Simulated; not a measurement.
Set up this calculation, as the native input.

```
Task                : relaxation of cell and atoms
Functional          : PBEsol
Dispersion          : D4
Potentials or basis : built-in PAW
Cutoff              : 420 eV (not typed: the program's choice for these potentials)
k mesh              : 10 × 10 × 8
Occupations         : fermi-dirac, width 0.05 eV
Spin                : no spin polarisation
```

Crystal: NbB2.

```
Nb B
1.0
     3.08600    0.00000    0.00000
    -1.54300    2.67255    0.00000
     0.00000    0.00000    3.30600
Nb B
1 2
Direct
  0.00000 0.00000 0.00000
  0.66667 0.33333 0.50000
  0.33333 0.66667 0.50000
```

One way to write it, as run:

input.yaml

```yaml
crystal:
  lattice:
    - [3.086, 0.0, 0.0]
    - [-1.543, 2.6725543961, 0.0]
    - [0.0, 0.0, 3.306]
  atoms:
    - { symbol: Nb, position: [0.0, 0.0, 0.0] }
    - { symbol: B, position: [0.6666666667, 0.3333333333, 0.5] }
    - { symbol: B, position: [0.3333333333, 0.6666666667, 0.5] }
hamiltonian:
  xc: pbesol
  pseudopotentials: { kind: paw }
  dispersion: d4
kpoints:
  mp_grid: { grid: [10, 10, 8] }
scf:
  occupations: { method: fermi_dirac, width: 0.05 }
output:
  forces: true
  stress: true
relax:
  f_tol: 0.01
  max_steps: 40
  cell: { stress_tol: 0.05 }
```

Potentials or basis: built-in PAW.

Run with:

```bash
$ dft run input.yaml --threads 2 --pin off --max-ram 5632MiB --backend cpu --events-out ev --progress --plain --runs-dir out
```

It gave:

```json
{
  "Relaxed volume": "8.97 Å³/atom",
  "Relaxed cell": "a = 3.084 Å, b = 3.084 Å, c = 3.266 Å, α = 90.00°, β = 90.00°, γ = 120.00°",
  "Space group after relaxing (to 0.05 Å)": "P6/mmm (No. 191)",
  "Energy gained by relaxing": "2.2 meV/atom",
  "Ionic steps": "5",
  "Pressure after relaxing": "0.0 GPa"
}
```

Caveat: the plane-wave basis is chosen anew once the cell has moved, so the energies of steps on either side of that aren't comparable; the PAW data sets come from PBE, with cores solved anew for the run's functional, which leaves a small shift of forces and pressure.

It took 4.2 s on 2 threads of Intel(R) Xeon(R) Platinum 8488C (Sapphire Rapids), with other jobs on the host, peak memory 0.39 GiB.
